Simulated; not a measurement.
All-electron card of BaSn2

```
Ba Sn
1.0
     4.71383    0.00000    0.00000
    -2.35691    4.08229    0.00000
     0.00000    0.00000    5.64353
Ba Sn
1 2
Direct
  0.00000 0.00000 0.50000
  0.66667 0.33333 0.89831
  0.33333 0.66667 0.10169
```

Atoms are numbered in the order listed.

Structure from Materials Project entry mp-567510 (possibly hypothetical), not relaxed further.

No spin–orbit coupling, which matters for the heavy atoms here.

Methods: DFT, PBEsol, all-electron LAPW, scalar-relativistic; DFT, PBEsol, PAW with the program's default frozen-core files, scalar-relativistic.

For LAPW: a Γ-centred 10×10×7 k mesh, Fermi–Dirac smearing of 0.05 eV, basis error target 1 meV/atom, no spin polarisation. PAW takes a cutoff of 420 eV at this cell (files made with PBE, cores remade for this functional). The runs share mesh, smearing and spin set-up. Values come from LAPW unless marked.

```json
{
 "Pressure at this cell": "-1.59 GPa",
 "Löwdin charges (with 0.36 e of the cell spilling out of the atomic basis, so their sizes and signs hang on that basis)": "Ba1 1.66, Sn2 -0.65 e",
 "Bader charges (from the PAW run)": "Ba1 +1.15, Sn2 -0.57 e",
 "Stress xx, yy, zz (compression positive)": "-1.45, -1.45, -1.86 GPa",
 "Largest force": "0.00131 Ha/bohr on Sn2",
 "Volume per atom": "244.3 bohr³"
}
```

Q: Predict this quantity. Density of states at the Fermi level (0.2 eV bin).

A: 0.03 states/eV per cell.

Q: Give the computed value. Band gap.

A: None at this level of theory (metallic, semimetallic, or a small gap that the functional closes).

Run times: of two timed runs behind this (inputs of 3 atoms), the shorter took 37 s of wall time and the longer 1.8 min, on one thread of Arm Neoverse V2. Launch command: `dft run input.yaml --threads 1 --pin off --max-ram 4096MiB --backend cpu --events-out ev --progress --plain --runs-dir out`. The hosts were shared, so the times are rough. The program was a development build.
